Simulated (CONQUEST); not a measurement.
Crystal: GaN.

```
CELL_PARAMETERS angstrom
3.18000 0.00000 0.00000
0.00000 5.16600 0.00000
0.00000 0.00000 5.50792
ATOMIC_POSITIONS crystal
Ga 0.00000 0.50000 0.33333
Ga 0.50000 0.50000 0.83333
Ga 0.00000 0.00000 0.66667
Ga 0.50000 0.00000 0.16667
N 0.00000 0.87500 0.33333
N 0.50000 0.87500 0.83333
N 0.00000 0.37500 0.66667
N 0.50000 0.37500 0.16667
```

```yaml
Program: CONQUEST 1.3
Task: single point
Functional: PBE
Potentials_or_basis: PseudoDojo NC PBE, DZ, grid cutoff 150 Ha
k_mesh: 5 × 4 × 3
Occupations: fermi-dirac, width 0.05 eV
Spin: no spin polarisation
```

On this cell: pressure 12.7 GPa; largest force 0.150 eV/Å; band gap on the k mesh 2.05 eV.

The same run follows on a disturbed copy (atoms moved at random, drawn with an rms of 0.05 Å):

```
Ga N
1.0
     3.18000    0.00000    0.00000
     0.00000    5.16600    0.00000
     0.00000    0.00000    5.50792
Ga N
4 4
Direct
  0.49878 0.49895 0.83897
  0.99878 0.49895 0.33897
  0.49673 0.01059 0.17300
  0.99673 0.01059 0.67300
  0.00742 0.87619 0.33512
  0.50742 0.87619 0.83512
  0.48583 0.37421 0.16710
  0.98583 0.37421 0.66710
```

**Question.** What changes?

**Answer.** The energy moves by +20.9 meV/atom; pressure 13.4 GPa; largest force 1.811 eV/Å; band gap on the k mesh 1.92 eV.

Forces in eV/Å, atoms in the order of the input:
```
Ga  -0.510  0.627 -0.400
Ga  -0.510  0.627 -0.400
Ga   0.469 -1.714 -0.351
Ga   0.469 -1.714 -0.351
N   -0.547  0.228  0.357
N   -0.547  0.228  0.357
N    0.582  0.870  0.408
N    0.582  0.870  0.408
```

Stress tensor (GPa, compression positive):
```
11.45 -0.15 -2.86
-0.15 17.49 -1.42
-2.86 -1.42 11.36
```

Caveats: the atomic basis is small; an odd mesh through Γ misses points on the zone boundary, where band edges often lie; the basis of atomic orbitals isn't converged, which shifts pressures, moduli and gaps.

Cost: of two timed runs behind this (PBE single point), the shorter took 61 s of wall time and the longer 72 s, on one thread of Intel Xeon Platinum 8488C (Sapphire Rapids). Launch command: `Conquest`. The hosts were shared with other jobs, which can slow a run.
